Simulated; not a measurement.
The system is CsH.

```
CELL_PARAMETERS angstrom
3.81841 0.00000 0.00000
0.00000 3.81841 0.00000
0.00000 0.00000 3.81841
ATOMIC_POSITIONS crystal
Cs 0.00000 0.00000 0.00000
H 0.50000 0.50000 0.50000
```

The cell comes from a database or a generator and needn't be the stable form of this composition.

Base run:

```yaml
Program: an electronic-structure code
Functional: HSE06 form with a typed share of exact exchange
Potentials_or_basis: built-in PAW
Cutoff: "420 eV (not typed: the program's choice for these potentials)"
k_mesh: 4 × 4 × 4
Occupations: fermi-dirac, width 0.05 eV
Spin: no spin polarisation
```

Its results: band gap on the k mesh 3.63 eV, indirect (least direct gap 3.68 eV); pressure 0.2 GPa.

Task: The run is repeated on the same cell with these changes: screening (1/å) from 0.2 to 0.6. What comes out?

Result: Band gap on the k mesh 2.99 eV, indirect (least direct gap 3.05 eV); pressure 0.2 GPa.

Caveats: spin-orbit coupling is left out, which moves the levels of the heavy elements; the PAW data sets come from PBE, with cores solved anew for the run's functional, which leaves a small shift of forces and pressure; the thresholds are loose for stress.

A k mesh can miss the band edges.

Cost: two timed runs behind this (inputs of 2 atoms) took 17 s of wall time each, on 2 threads of Intel Xeon Platinum 8259CL (Skylake/Cascade Lake). Launch command: `dft run input.yaml --threads 2 --pin off --max-ram 5632MiB --backend cpu --events-out ev --progress --plain --runs-dir out`. The hosts were shared, and the program was a development build.
